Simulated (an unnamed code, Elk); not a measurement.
## CsBr: Kohn–Sham core eigenvalues

```xyz
2
Lattice="4.2860 0.0000 0.0000 0.0000 4.2860 0.0000 0.0000 0.0000 4.2860" Properties=species:S:1:pos:R:3 pbc="T T T"
Cs    0.0000    0.0000    0.0000
Br    2.1430    2.1430    2.1430
```

Atoms are numbered in the order listed.

The cell is COD entry 9008788, as deposited and not checked against the literature; nothing was relaxed. It is an old determination, and later ones may differ.

Method: Elk 11.2.3 with local patches, DFT, PBE, all-electron APW+lo, Dirac cores, scalar-relativistic bands.

The runs use a Γ-centred 6×6×6 k mesh, Fermi–Dirac smearing of 0.0272 eV, R·Kmax = 8 on the mean sphere radius, lmax = 10, no spin polarisation; local orbitals for empty d or f shells were added to the species files; the unnamed code's LAPW agrees with Elk's plain run of this crystal within 0.15 eV in the gap (where the two part, Elk's levels and gaps are left out).

Levels are Kohn–Sham eigenvalues in eV below the valence-band top. Cores are solved by the Dirac equation on point nuclei, without Breit or QED terms; the bands are scalar-relativistic. These are initial-state values: measured binding energies are usually larger (except deep s levels of the heaviest atoms), while splittings and shifts carry over better.

Cs1 (sphere radius 2.80 bohr, 53.03 e inside): 1s 35765.4, 2s 5602.3, 2p1/2 5269.9, 2p3/2 4917.6, 3s 1159.20, 3p1/2 1020.38, 3p3/2 952.86, 3d3/2 709.07, 3d5/2 694.74, 4s 213.02, 4p1/2 163.21, 4p3/2 149.44
Br2 (sphere radius 2.40 bohr, 33.52 e inside): 1s 13305.2, 2s 1723.88, 2p1/2 1551.51, 2p3/2 1504.00, 3s 229.54, 3p1/2 169.61, 3p3/2 162.78

(1) What are the spin–orbit splittings of the core shells of Cs1?

## Answers

(1) 2p 352.3 eV, 3p 67.5 eV, 3d 14.3 eV, 4p 13.8 eV.

Wall times with 2 atoms in the input: unnamed code, 17 s on one thread of Arm Neoverse V2. The hosts were shared, so the times are rough. The unnamed code was a development build.
